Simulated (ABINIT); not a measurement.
# PIr2 (Fm-3m) in ABINIT: notebook, part 2 of 2

ABINIT 10.8.3 (patched build). The steps go on from the part before.

**3. Equation of state, revPBE+D3(BJ)**

The input, run.abi:

```
ndtset 7
getwfk -1
scalecart1 3*0.9795861087
scalecart2 3*0.9864848297
scalecart3 3*0.9932883884
scalecart4 3*1.0000000000
scalecart5 3*1.0066227096
scalecart6 3*1.0131594038
scalecart7 3*1.0196128224

pp_dirpath "./"
pseudos "Ir.GGA_PBE-JTH.xml, P.GGA_PBE-JTH.xml"

acell 7.3960782007 7.3960782007 7.3960782007
rprim
     0.0000000000     0.7071067812     0.7071067812
     0.7071067812     0.0000000000     0.7071067812
     0.7071067812     0.7071067812     0.0000000000
ntypat 2
znucl 77 15
natom 3
typat 1 1 2
xred
     0.7500000000     0.7500000000     0.7500000000
     0.2500000000     0.2500000000     0.2500000000
     0.0000000000     0.0000000000     0.0000000000

ecut 20.0
pawecutdg 40.0

kptopt 1
ngkpt 8 8 8
nshiftk 1
shiftk 0.0 0.0 0.0

ixc 14
vdw_xc 7

nband 22
occopt 3
tsmear 0.00183747

nstep 100
tolvrs 1.0e-9

iomode 3
prtwf 1
prtden 0
prteig 0
prtebands 0
```

Potentials or basis: JTH PAW PBE v2.0.

The run is started by

```sh
$ abinit run.abi > log 2>&1
```

run.abo:

```text
.Version 10.8.3 of ABINIT
 DATASET    1 : space group Fm -3 m (#225); Bravais cF (face-center cubic)
================================================================================
 Values of the parameters that define the memory need for DATASET  1.
     intxc =       0    ionmov =       0      iscf =      17    lmnmax =      18
     lnmax =       6     mgfft =      30  mpssoang =       3    mqgrid =    3001
     natom =       3  nloc_mem =       2    nspden =       1   nspinor =       1
    nsppol =       1      nsym =      48    n1xccc =       1    ntypat =       2
    occopt =       3   xclevel =       2
       mpw =        1174          nfft =       27000          nkpt =          29
 PAW method is used; the additional fine FFT grid is defined by:
   mgfftf=        45    nfftf =     91125
================================================================================
================================================================================
[... 71 lines left out ...]
 DATASET    7 : space group Fm -3 m (#225); Bravais cF (face-center cubic)
[... 1553 lines left out ...]
                      -2.6997033886E-31 -8.0991101657E-31  2.6997033886E-31
            fcart4    -3.6201384378E-30  9.3855440980E-31  2.0111880210E-30
[... 52 lines left out ...]
           xangst3     4.1233884196E+00  4.1233884196E+00  4.1233884196E+00
                       1.3744628065E+00  1.3744628065E+00  1.3744628065E+00
                       0.0000000000E+00  0.0000000000E+00  0.0000000000E+00
           xangst4     4.1512499973E+00  4.1512499973E+00  4.1512499973E+00
                       1.3837499991E+00  1.3837499991E+00  1.3837499991E+00
                       0.0000000000E+00  0.0000000000E+00  0.0000000000E+00
           xangst5     4.1787425205E+00  4.1787425205E+00  4.1787425205E+00
                       1.3929141735E+00  1.3929141735E+00  1.3929141735E+00
                       0.0000000000E+00  0.0000000000E+00  0.0000000000E+00
           xangst6     4.2058779723E+00  4.2058779723E+00  4.2058779723E+00
                       1.4019593241E+00  1.4019593241E+00  1.4019593241E+00
                       0.0000000000E+00  0.0000000000E+00  0.0000000000E+00
           xangst7     4.2326677262E+00  4.2326677262E+00  4.2326677262E+00
                       1.4108892421E+00  1.4108892421E+00  1.4108892421E+00
                       0.0000000000E+00  0.0000000000E+00  0.0000000000E+00
             xred      7.5000000000E-01  7.5000000000E-01  7.5000000000E-01
                       2.5000000000E-01  2.5000000000E-01  2.5000000000E-01
                       0.0000000000E+00  0.0000000000E+00  0.0000000000E+00
 Calculation completed.
```

It took 3.2 min on 1 thread of Arm Neoverse V1, shared host; peak memory 0.17 GiB.

What came out:

```
Equilibrium volume                      : 13.93 Å³/atom
Bulk modulus                            : 314 GPa
Pressure derivative of the bulk modulus : 5.0
```

Energy against volume, from the lowest point:
| volume (Å³/atom) | energy (meV/atom) |
| --- | --- |
| 13.283 | 32.29 |
| 13.566 | 9.57 |
| 13.848 | 0.00 |
| 14.131 | 2.09 |
| 14.414 | 14.59 |
| 14.696 | 36.22 |
| 14.979 | 65.95 |

Caveat: pressures at fixed basis lie under the slope of the energies; the PAW data sets were made with another functional, which shifts forces and pressure a little. The run has no spin-orbit coupling, so splittings on Ir are missing.

**4. Band structure, LDA**

The input, run.abi:

```
# Datasets: ground state, then fixed potential
ndtset 2

# Pseudopotentials
pp_dirpath "./"
pseudos "Ir.upf, P.upf"

# Structure
acell 3.9138360339 3.9138360339 3.9138360339 Angstrom
rprim
     0.0000000000     0.7071067812     0.7071067812
     0.7071067812     0.0000000000     0.7071067812
     0.7071067812     0.7071067812     0.0000000000
ntypat 2
znucl 77 15
natom 3
typat 1 1 2
xred
     0.7500000000     0.7500000000     0.7500000000
     0.2500000000     0.2500000000     0.2500000000
     0.0000000000     0.0000000000     0.0000000000

# Plane-wave basis
ecut 761.918815 eV

# Exchange and correlation
ixc 7

# Bands and occupations
occopt 3
tsmear 0.00183747

# SCF cycle
nstep 100

# Output
iomode 3
prtwf 0
prteig 0
prtebands 0
prtden1 1

# Dataset 1
kptopt1 1
ngkpt1 8 8 8
nshiftk1 1
shiftk1 0.0 0.0 0.0
nband1 24
tolvrs1 1.0e-10

# Dataset 2: bands along G-X-W-K-G-L-U-W-L-K
iscf2 -2
getden2 1
nband2 30
nbdbuf2 4
tolwfr2 1.0e-11
kptopt2 -9
ndivsm2 5
prteig2 1
prtvol2 -3
kptbounds2
     0.0000000000     0.0000000000     0.0000000000
     0.5000000000     0.0000000000     0.5000000000
     0.5000000000     0.2500000000     0.7500000000
     0.3750000000     0.3750000000     0.7500000000
     0.0000000000     0.0000000000     0.0000000000
     0.5000000000     0.5000000000     0.5000000000
     0.6250000000     0.2500000000     0.6250000000
     0.5000000000     0.2500000000     0.7500000000
     0.5000000000     0.5000000000     0.5000000000
     0.3750000000     0.3750000000     0.7500000000
```

Potentials or basis: PseudoDojo NC SR LDA v0.4 stringent.

The run is started by

```sh
$ abinit run.abi > log 2>&1
```

It took 2.6 min on 1 thread of Arm Neoverse V1, shared host; peak memory 0.14 GiB.

Results (log left out):

- Free energy: -6447.0846 eV
- Pressure: -6.1 GPa
- Band gap on the k mesh: none (metal or under the smearing width)
- Valence electrons inside the program's atomic spheres: Ir 13.45; P 2.89

Levels at the corners of the path, in eV from the Fermi level:
```tsv
point	band 17	band 18	band 19	band 20	band 21	band 22	band 23	band 24
Γ	-0.55	0.33	1.59	1.59	4.39	4.39	4.39	4.96
X	-2.45	-0.88	-0.88	-0.07	1.45	1.69	5.37	6.48
W	-2.56	-1.78	-1.40	-1.02	1.80	1.80	7.29	7.29
K	-2.18	-2.00	-1.29	-0.87	1.84	1.99	5.30	8.06
Γ	-0.55	0.33	1.59	1.59	4.39	4.39	4.39	4.96
L	-2.83	-2.64	-2.64	-2.53	3.70	4.40	4.40	8.10
U	-2.18	-2.00	-1.29	-0.87	1.84	1.99	5.30	8.06
W	-2.56	-1.78	-1.40	-1.02	1.80	1.80	7.29	7.29
L	-2.83	-2.64	-2.64	-2.53	3.70	4.40	4.40	8.10
K	-2.18	-2.00	-1.29	-0.87	1.84	1.99	5.30	8.06
```

Caveat: spin-orbit coupling is left out, which moves the levels of the heavy elements.

**5. Overview**

```csv
task,level,potentials or basis,cutoff (eV),fine-grid cutoff,gap on the mesh (eV),pressure (GPa)
band structure,rPW86PBE,JTH PAW PBE v2.0,544,1088.46 eV,none,19.4
equation of state,revPBE+D3(BJ),JTH PAW PBE v2.0,544,1088.46 eV,-,-
band structure,LDA,PseudoDojo NC SR LDA v0.4 stringent,762,-,none,-6.1
```

Alike in all rows: no spin polarisation; cell as given; k mesh 8 × 8 × 8; smearing fermi-dirac 0.05 eV.

Caveats: spin-orbit coupling is left out, which moves the levels of the heavy elements (some runs); so large a pressure means that the cell lies far from this level's equilibrium, or that cutoff or potentials fall short (some runs); the potentials were made for another functional, which shifts forces and pressure (some runs); pressures at fixed basis lie under the slope of the energies (some runs); the PAW data sets were made with another functional, which shifts forces and pressure a little (some runs).

Total energies depend on the potentials used, so only differences within one code and one set of settings carry meaning.
